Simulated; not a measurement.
The system is TiNi.

```
Ni Ti
1.0
     2.98807    0.00000    0.00000
     0.00000    2.98807    0.00000
     0.00000    0.00000    2.98807
Ni Ti
1 1
Direct
  0.00000 0.00000 0.00000
  0.50000 0.50000 0.50000
```

The cell comes from a database or a generator and needn't be the stable form of this composition.

Base run:

| Item | Value |
| --- | --- |
| Program | unnamed code |
| Functional | PBE |
| Potentials or basis | built-in PAW |
| Cutoff | 420 eV (not typed: the program's choice for these potentials) |
| k mesh | 9 × 9 × 9 |
| Occupations | fermi-dirac, width 0.05 eV |
| Spin | collinear spin, ferromagnetic start |
| Starting moments | [1.0, 1.0] μB |

Its results: band gap on the k mesh none (metal or under the smearing width); pressure 3.8 GPa; net moment 0.00 μB per cell.

**Question.** The run is repeated on the same cell with these changes: occupations from fermi-dirac, width 0.05 eV to gaussian, width 0.011 eV. What comes out?

**Answer.** Band gap on the k mesh none (metal or under the smearing width); pressure 3.9 GPa; net moment 0.35 μB per cell; site moments Ni +0.15; Ti +0.14 μB.

Caveats: the starting moments weren't kept (some runs).

Wall time of the runs with 2 atoms in the input: PBE single point, 0.91 s; PBE band structure, 1.6 s. They ran on 2 threads of AMD EPYC 9R45 (Zen 5). The times give a sense of scale, and aren't a controlled comparison. The hosts were shared with other jobs. The program was a development build.
